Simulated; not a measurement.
AlP:

```xyz
2
Lattice="0.0000 2.7255 2.7255 2.7255 0.0000 2.7255 2.7255 2.7255 0.0000" Properties=species:S:1:pos:R:3 pbc="T T T"
P     4.0882    4.0882    4.0882
Al    0.0000    0.0000    0.0000
```

| Item | Value |
| --- | --- |
| Program | unnamed code |
| Task | relaxation of cell and atoms |
| Functional | revPBE |
| Potentials or basis | all-electron LAPW, scalar-relativistic |
| Basis error allowed | 0.001 eV/atom |
| k mesh | 8 × 8 × 8 |
| Occupations | fermi-dirac, width 0.05 eV |
| Spin | no spin polarisation |

At the start: volume 20.25 Å³/atom.

**Question.** How do energy, volume and symmetry change on relaxing?

**Answer.** Over 5 steps the energy falls by 11.1 meV/atom and the volume is 21.18 Å³/atom (+4.6 %); space group F-43m (No. 216, to 0.05 Å).

Step by step:
```tsv
step	energy change (eV)	largest force (eV/Å)	volume (Å³)
1	0.0000	0.0000	40.49
2	-0.0206	0.0000	41.84
3	-0.0223	0.0000	42.33
4	-0.0223	0.0000	42.36
5	-0.0223	0.0000	42.36
```

Final structure:
```yaml
crystal:
  lattice:
    - [0.00000, 2.76689, 2.76689]
    - [2.76689, 0.00000, 2.76689]
    - [2.76689, 2.76689, 0.00000]
  atoms:
    - { symbol: P, position: [0.75000, 0.75000, 0.75000] }
    - { symbol: Al, position: [0.00000, 0.00000, 0.00000] }
```

The revPBE cell relaxation behind this (2 atoms in its input) took 36 s of wall time on one thread of Intel Xeon at 2.5 GHz (Skylake/Cascade Lake), with a peak memory of 0.27 GiB. Command: `dft run input.yaml --threads 1 --pin off --max-ram 3072MiB --backend cpu --events-out ev --progress --plain --runs-dir out`. The host was shared, and the program was a development build.
